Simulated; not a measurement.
Set up this calculation, as the native input.

| Quantity | Value |
| --- | --- |
| Task | band structure |
| Functional | PBEsol |
| Potentials or basis | built-in PAW |
| Cutoff | 420 eV (not typed: the program's choice for these potentials) |
| k mesh | 7 × 7 × 4 |
| Occupations | fermi-dirac, width 0.05 eV |
| Spin | collinear spin, ferromagnetic start |
| Starting moments | [7.0, 0.0, 0.0, 0.0, 0.0] μB |
| Path | [["G", "M", "K", "G", "A", "L", "H", "A"], ["L", "M"], ["K", "H"]] |
| Points for each segment of the path | 14 |

The system is EuCd2P2.

```
Eu Cd P
1.0
     4.33973    0.00000    0.00000
    -2.16986    3.75832    0.00000
     0.00000    0.00000    7.13262
Eu Cd P
1 2 2
Cartesian
  0.0000 0.0000 0.0000
  0.0000 2.5055 4.5535
  2.1699 1.2528 2.5791
  0.0000 2.5055 1.7620
  2.1699 1.2528 5.3707
```

The cell is a database's computed one.

These files were run (other wordings do the same):

input.yaml

```yaml
crystal:
  lattice:
    - [4.3397285508, 0.0, 0.0]
    - [-2.1698642754, 3.7583151705, 0.0]
    - [0.0, 0.0, 7.13261692]
  atoms:
    - { symbol: Eu, position: [0.0, 0.0, 0.0], spin: 7.0 }
    - { symbol: Cd, position: [0.3333333333, 0.6666666667, 0.63840882] }
    - { symbol: Cd, position: [0.6666666667, 0.3333333333, 0.36159118] }
    - { symbol: P, position: [0.3333333333, 0.6666666667, 0.24702766] }
    - { symbol: P, position: [0.6666666667, 0.3333333333, 0.75297234] }
hamiltonian:
  xc: pbesol
  pseudopotentials: { kind: paw }
magnetization:
  spin_polarized: true
kpoints:
  mp_grid: { grid: [7, 7, 4] }
  band_path:
    path:
      - [[0.0, 0.0, 0.0], [0.5, 0.0, 0.0], [0.3333333333, 0.3333333333, 0.0], [0.0, 0.0, 0.0], [0.0, 0.0, 0.5], [0.5, 0.0, 0.5], [0.3333333333, 0.3333333333, 0.5], [0.0, 0.0, 0.5]]
      - [[0.5, 0.0, 0.5], [0.5, 0.0, 0.0]]
      - [[0.3333333333, 0.3333333333, 0.0], [0.3333333333, 0.3333333333, 0.5]]
    npoints: 14
scf:
  occupations: { method: fermi_dirac, width: 0.05 }
  n_extra_bands: 12
output:
  forces: true
  stress: true
  eigenvalues: true
  fatbands: true
  write_density: true
  write_potential: true
  elf: true
  volumetric_format: npy
```

Potentials or basis: built-in PAW.

Run with:

```sh
$ dft run input.yaml --threads 2 --pin off --max-ram 5632MiB --backend cpu --events-out ev --progress --plain --runs-dir out
```

It gave:

The pressure is -2.9 GPa. The largest force is 0.064 eV/Å and the band gap on the k mesh is none (metal or under the smearing width). The net moment is 6.97 μB per cell. The absolute moment is 7.09 μB per cell. The site moments are Eu +6.76; Cd +0.00; P -0.02 μB.

Caveat: spin-orbit coupling is left out, which moves the levels of the heavy elements; a cell with one magnetic atom can't hold antiferromagnetic order, which such compounds often take; without U or exact exchange the f levels are misplaced, which can close gaps and shift moments and volumes; the PAW data sets come from PBE, with cores solved anew for the run's functional, which leaves a small shift of forces and pressure.

It took 46 s on 2 threads of Arm Neoverse V2 (shared host), peak memory 0.81 GiB.
